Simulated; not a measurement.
ZrPt3 under strain

The calculation used DFT PBEsol, scalar-relativistic, plane waves, PAW. Run with 420 eV cutoff, 14×14×14 k-mesh, Gaussian smearing of 0.10 eV, no spin polarisation.

The relaxed crystal:

```yaml
crystal:
  lattice:
    - [3.99702, 0.00000, 0.00000]
    - [0.00000, 3.99702, 0.00000]
    - [0.00000, 0.00000, 3.99702]
  atoms:
    - { symbol: Zr, position: [0.00000, 0.00000, 0.00000] }
    - { symbol: Pt, position: [0.00000, 0.50000, 0.50000] }
    - { symbol: Pt, position: [0.50000, 0.00000, 0.50000] }
    - { symbol: Pt, position: [0.50000, 0.50000, 0.00000] }
```

Deformation: all cell vectors scaled alike, the atoms relaxed, all within the symmetry that the strain leaves. Energies are extrapolated to zero smearing.

Spin–orbit coupling is left out, which can shift energies with elements as heavy as these.

```tsv
strain (%)	ΔE (meV/atom)	a (Å)	b (Å)	c (Å)
-6.0	512.7	3.757	3.757	3.757
-4.0	209.8	3.837	3.837	3.837
-2.0	48.3	3.917	3.917	3.917
+0.0	0.0	3.997	3.997	3.997
+2.0	41.7	4.077	4.077	4.077
+4.0	154.0	4.157	4.157	4.157
+6.0	321.2	4.237	4.237	4.237
```

Question: What stiffness (1/V) d²E/dε² at zero strain does a cubic fit over all points give?

Answer: A cubic fit gives (1/V) d²E/dε² = 2330 GPa at zero strain (nine times the bulk modulus at fixed shape).

Time and hardware: 7 of the runs behind this (PBEsol single point; inputs of 4 atoms) needed 9.5 to 14 s of wall time each (median 11 s), on one thread of Arm Neoverse V2. Launch command: `dft run input.yaml --threads 1 --pin off --max-ram 2560MiB --backend cpu --events-out ev --progress --plain --runs-dir out`. The hosts were shared, so the times are rough. The program was a development build.
